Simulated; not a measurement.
Crystal: NbSb2.

```
Sb Nb
1.0
     5.11950   -1.81595    0.00000
     5.11950    1.81595    0.00000
    -4.17531    0.00000    7.21149
Sb Nb
4 2
Direct
  0.40400 0.40400 0.60700
  0.59600 0.59600 0.39300
  0.85800 0.85800 0.97300
  0.14200 0.14200 0.02700
  0.15700 0.15700 0.69600
  0.84300 0.84300 0.30400
```

```yaml
Program: an electronic-structure code
Task: single point
Functional: PBE
Potentials_or_basis: built-in PAW
Cutoff: "420 eV (not typed: the program's choice for these potentials)"
k_mesh: 8 × 8 × 4
Occupations: fermi-dirac, width 0.05 eV
Spin: no spin polarisation
```

On this cell: pressure 3.8 GPa; largest force 0.693 eV/Å; band gap on the k mesh none (metal or under the smearing width).

The same run follows on a disturbed copy (atoms moved at random, drawn with an rms of 0.05 Å):

```
Sb Nb
1.0
     5.11950   -1.81595    0.00000
     5.11950    1.81595    0.00000
    -4.17531    0.00000    7.21149
Sb Nb
4 2
Direct
  0.40456 0.40218 0.60391
  0.58340 0.60400 0.39040
  0.86061 0.85062 0.97359
  0.13717 0.14087 0.02213
  0.14675 0.17024 0.69923
  0.85161 0.83922 0.30288
```

Q: What changes?

A: The energy (extrapolated to zero smearing) moves by +12.5 meV/atom; pressure 4.2 GPa; largest force 1.232 eV/Å; band gap on the k mesh none (metal or under the smearing width).

Forces on the atoms (eV/Å):
```
Sb  -0.088  0.083  0.386
Sb   0.326 -0.203 -0.105
Sb  -0.111  0.274 -0.490
Sb   0.359 -0.094  0.869
Nb  -0.132 -0.492 -1.122
Nb  -0.354  0.432  0.462
```

Stress tensor (GPa, compression positive):
```
 5.47  0.06 -1.26
 0.06  2.40  0.27
-1.26  0.27  4.68
```

Of two timed runs behind this (PBE single point; inputs of 6 atoms), the shorter needed 14 s of wall time and the longer 40 s, on 2 threads of Arm Neoverse V2. Launch command: `dft run input.yaml --threads 2 --pin off --max-ram 5120MiB --backend cpu --events-out ev --progress --plain --runs-dir out`. The hosts were shared with other jobs. The program was a development build.
